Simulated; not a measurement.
I need a band structure of GaAs, space group P6_3mc. Use the program through its Python package. Settings: PBE, PAW, cutoff 490 eV, 6×6×4 k-points, fixed occupations.

Input file `gaas.xyz`:
```text
4
Lattice="3.99359044 0.0 0.0 -1.99679522 3.45855078 0.0 0.0 0.0 6.58610919" Properties=species:S:1:pos:R:3 pbc="T T T"
Ga   -0.00000002    2.30570053    6.58600447
Ga    1.99679524    1.15285025    3.29294988
As   -0.00000002    2.30570053    2.46330956
As    1.99679524    1.15285025    5.75636415
```

The script, `gaas.py`:
```python
"""Bands of GaAs along a path through the zone."""

import dft
import numpy as np

structure = dft.Crystal.from_extxyz("gaas.xyz")

# high-symmetry points in fractions of the reciprocal vectors
path = [
    ("G", (0.0, 0.0, 0.0)),
    ("M", (0.5, 0.0, 0.0)),
    ("K", (0.33333, 0.33333, 0.0)),
    ("G", (0.0, 0.0, 0.0)),
    ("A", (0.0, 0.0, 0.5)),
]
calc = (
    structure.calculation()
    .functional("pbe")
    .basis(18 * dft.Ha)
    .kpoints(mesh=(6, 6, 4))
    .occupations("fixed")
    .scf(tolerance=1e-09)
    .band_structure([point for _, point in path], intervals=10)
    .scf(extra_bands=10)
)
session = calc.session()
planned = session.plan(threads=1)
result = planned.execute()
report = result.report

print("%-22s %14.5f eV" % ("F = E - TS", report["free_energy_ev"]))
print("%-22s %14.5f eV" % ("E", report["internal_energy_ev"]))
print("%-22s %14.5f eV" % ("Harris-Foulkes", report["harris_foulkes_ev"]))
print("%-22s %14.5f eV" % ("Fermi level", report["fermi_energy_ev"]))

bands = result.band_structure()
fermi = bands.fermi_energy_ev
print(f"zero of the bands: {fermi:.3f} eV, the Fermi level found on the SCF mesh")
levels = bands.channels[0].eigenvalues_ev - fermi
filled = round(report["n_electrons"]) // 2
valence, conduction = levels[:, filled - 1], levels[:, filled]
print("k (fractions)              top valence  bottom conduction (eV)")
for k, lo, hi in zip(bands.kpoints_frac, valence, conduction):
    print(f"{k[0]:7.3f} {k[1]:7.3f} {k[2]:7.3f} {lo:12.3f} {hi:13.3f}")
print(f"on this path: least direct gap {np.min(conduction - valence):.3f} eV, least gap {conduction.min() - valence.max():.3f} eV")
```

```console
$ python gaas.py
F = E - TS               -17279.62106 eV
E                        -17279.62106 eV
Harris-Foulkes           -17279.62106 eV
Fermi level                   8.19233 eV
zero of the bands: 8.192 eV, the Fermi level found on the SCF mesh
k (fractions)              top valence  bottom conduction (eV)
  0.000   0.000   0.000        0.000         0.469
  0.050   0.000   0.000       -0.036         0.929
  0.100   0.000   0.000       -0.141         1.415
  0.150   0.000   0.000       -0.299         1.732
  0.200   0.000   0.000       -0.488         1.808
  0.250   0.000   0.000       -0.682         1.729
  0.300   0.000   0.000       -0.861         1.610
  0.350   0.000   0.000       -1.013         1.497
  0.400   0.000   0.000       -1.127         1.406
  0.450   0.000   0.000       -1.197         1.347
  0.500   0.000   0.000       -1.221         1.327
  0.483   0.033   0.000       -1.281         1.410
  0.467   0.067   0.000       -1.445         1.648
  0.450   0.100   0.000       -1.673         2.007
  0.433   0.133   0.000       -1.926         2.456
  0.417   0.167   0.000       -2.175         2.796
  0.400   0.200   0.000       -2.399         2.598
  0.383   0.233   0.000       -2.582         2.438
  0.367   0.267   0.000       -2.716         2.322
  0.350   0.300   0.000       -2.796         2.252
  0.333   0.333   0.000       -2.822         2.229
  0.300   0.300   0.000       -2.730         2.315
  0.267   0.267   0.000       -2.376         2.547
  0.233   0.233   0.000       -1.983         2.869
  0.200   0.200   0.000       -1.584         3.111
  0.167   0.167   0.000       -1.202         2.805
  0.133   0.133   0.000       -0.858         2.452
  0.100   0.100   0.000       -0.501         2.076
  0.067   0.067   0.000       -0.221         1.618
  0.033   0.033   0.000       -0.053         1.025
  0.000   0.000   0.000        0.000         0.469
  0.000   0.000   0.050       -0.011         0.674
  0.000   0.000   0.100       -0.041         0.739
  0.000   0.000   0.150       -0.091         0.778
  0.000   0.000   0.200       -0.157         0.832
  0.000   0.000   0.250       -0.235         0.902
  0.000   0.000   0.300       -0.323         0.986
  0.000   0.000   0.350       -0.417         1.083
  0.000   0.000   0.400       -0.515         1.191
  0.000   0.000   0.450       -0.613         1.310
  0.000   0.000   0.500       -0.709         1.434
on this path: least direct gap 0.469 eV, least gap 0.469 eV
```

Absolute energies stand on the zero of these potentials, so only differences at equal settings mean something. A total without «per atom» is that of the cell as typed. Semilocal gaps usually lie well under measured ones. The Fermi level of a run with fixed occupations marks the highest occupied state on its mesh, not mid-gap. Only differences from the Fermi energy are physical; the zero of the scale is a convention. This cell is a computed structure, which may not be the phase found in nature. Gaps and levels are Kohn-Sham values on a finite set of k-points, without spin-orbit coupling. Timing: 18 s on 1 thread of Arm Neoverse V1, with other jobs on the host, peak memory 0.42 GiB.
